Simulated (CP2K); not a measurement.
The system is In2O3.

```
CELL_PARAMETERS angstrom
5.78179 0.00000 0.00000
3.17817 4.82994 0.00000
3.17817 1.71322 4.51588
ATOMIC_POSITIONS crystal
In 0.41758 0.30982 0.34967
In 0.20296 0.09520 0.13505
In 0.70296 0.59520 0.63505
In 0.91758 0.80982 0.84967
O 0.50782 0.98366 0.25510
O 0.20982 0.57966 0.95710
O 0.91182 0.28166 0.55310
O 0.41182 0.07966 0.75510
O 0.70982 0.48366 0.05310
O 0.00782 0.78166 0.45710
```

The cell isn't the ideal one: atoms moved 0.5 Å in one direction.

Program: CP2K 2026.2. Alike in all runs: task band structure; level PBE; no spin polarisation; cell atoms moved 0.5 Å in one direction; k mesh 5 × 5 × 5; smearing fermi-dirac 0.05 eV. Hardware: 1 thread of Arm Neoverse V2, with other jobs on the host.

Task: Order these runs on this cell by their wall time, lowest first.
A. potentials or basis POTENTIAL_UZH In GTH-PBE-q13, O GTH-PBE-q6; TZV2P-MOLOPT-PBE-GTH basis; ADDED_MOS [26]
B. potentials or basis GTH_POTENTIALS In GTH-PBE-q13, O GTH-PBE-q6; SZV-MOLOPT-SR-GTH basis; ADDED_MOS [16]
C. potentials or basis POTENTIAL_UZH In GTH-PBE-q13, O GTH-PBE-q6; DZVP-MOLOPT-PBE-GTH basis; ADDED_MOS [26]

Result: B (60 s), C (220 s), A (500 s).
